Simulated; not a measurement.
# What moves the field gradients of LiH2N?

Cell of run 1: a structure deposited in the COD, atoms as given.

Space group I-4 (No. 82); a = 5.0370, c = 10.2800 Å.

```csv
site,Wyckoff,site symmetry,x,y,z
Li1,2a,-4..,0.0000,0.0000,0.0000
Li2,2c,-4..,0.0000,0.5000,0.2500
Li3,4f,2..,0.0000,0.5000,0.0042
H5,8g,1,0.3890,0.3620,0.1200
H9,8g,1,0.2350,0.1130,0.1860
N,8g,1,0.2284,0.2452,0.1148
```

One atom of each set is listed; the run and its k-mesh use a cell of 16 atoms with edges of 6.25, 6.25, 6.25 Å.

Relaxed positions (PBE, cell held):

Li1 (0.0000, 0.0000, 0.0000)
Li2 (0.0000, 0.5000, 0.2500)
Li3 (0.0000, 0.5000, 0.0052)
H5 (0.4085, 0.3397, 0.1239)
H9 (0.2293, 0.1185, 0.1930)
N (0.2283, 0.2465, 0.1151)

All runs are DFT with the program (plane waves and PAW, scalar-relativistic unless spin–orbit coupling is named, Γ-centred meshes, Fermi–Dirac smearing where given) in this cell.

Run 1: PBE, atoms as given; 420 eV, 8×8×8 k-points, smearing 0.02 eV.
Run 2: PBE, atoms relaxed; 420 eV, 8×8×8 k-points, smearing 0.02 eV.
Run 3: r2SCAN, at the relaxed atoms; 500 eV, 8×8×8 k-points, smearing 0.02 eV.

Task: What does each run give, and what moves the gradients most?

Result: 

```csv
run,Li1 V_zz (η),Li3 V_zz (η),H5 V_zz (η),H9 V_zz (η),N V_zz (η)
1,0.18 (0.00),0.12 (0.98),4.37 (0.09),4.58 (0.09),6.72 (0.90)
2,0.16 (0.00),0.11 (0.81),3.73 (0.10),3.64 (0.11),-6.98 (0.86)
3,0.15 (0.00),0.10 (0.83),3.70 (0.10),3.61 (0.11),-7.34 (0.85)
```

V_zz in 10²¹ V/m²; 5 of the 6 sets of like atoms are followed. Against run 1, the gradient tensors on these sites move by at most 1.90 in run 2 (N), 2.06 in run 3 (N). Taken one at a time, the positions of the atoms (as given or relaxed) move the tensors on these sites by up to 1.90 (largest principal value of the change, on N), the functional (r2SCAN with its higher cutoff) by 0.36 (N). On some sites the largest principal value moves to another axis from run to run, and the sign of V_zz can flip with it. On N η is near 1, so the change of sign is little more than a relabelling of axes.

With these PAW files V_zz is typically within 2 to 3 % of all-electron values, but misses above 10 % occur on Li. In runs 1, 3 the atoms aren't at the calculated equilibrium (largest force 2.1, 0.30 eV/Å).

Timing: 3 timed runs behind this (inputs of 16 atoms) took 19 to 55 s of wall time each, on one thread of Intel Xeon 6975P-C (Granite Rapids). Launch command: `dft run input.yaml --threads 1 --pin off --max-ram 2560MiB --backend cpu --events-out ev --progress --plain --runs-dir out`. The hosts were shared, and the program was a development build.
